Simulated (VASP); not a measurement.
# Self-consistent run: which k mesh is enough?

VASP 6.6.1, self-consistent run with PBE. Wanted: energy within 2 meV/atom; forces within 0.01 eV/Å.

How a row was found: one setting at a time is tightened, the rest of the input stays as it is, and the loosest value from which all tighter runs agree with the tightest within half of the tolerance is taken.

| Material | Energy: mesh (spacing, 1/Å) | Forces: mesh (spacing, 1/Å) |
|---|---|---|
| GaP (Imm2) | 9 × 9 × 9 (0.22) | 5 × 5 × 5 (0.40) |
| PbS (I4mm) | 8 × 8 × 8 (0.23) | 5 × 5 × 5 (0.37) |
| SnO₂ (Cm) | 4 × 4 × 6 (0.33) | 3 × 3 × 4 (0.49) |
| KCl (P4mm) | 4 × 4 × 4 (0.41) | 3 × 3 × 3 (0.55) |
| BN (R3m) | 7 × 7 × 7 (0.42) | 5 × 5 × 5 (0.59) |
| AlN (P3m1) | 5 × 5 × 4 (0.44) | 4 × 4 × 3 (0.55) |
| NaCl (I4mm) | 4 × 4 × 4 (0.49) | 3 × 3 × 3 (0.65) |

The spacing is the largest over the three reciprocal axes, with the factor 2π.

In 7 of the 7 materials the energy asks for a tighter value than the forces.

Timing: 7 timed runs behind this (inputs of 2 to 6 atoms) took 4.5 to 57 min of wall time each (median 17 min), on 1 to 4 MPI ranks of various AMD EPYC and Intel Xeon processors. The hosts were shared with other jobs.
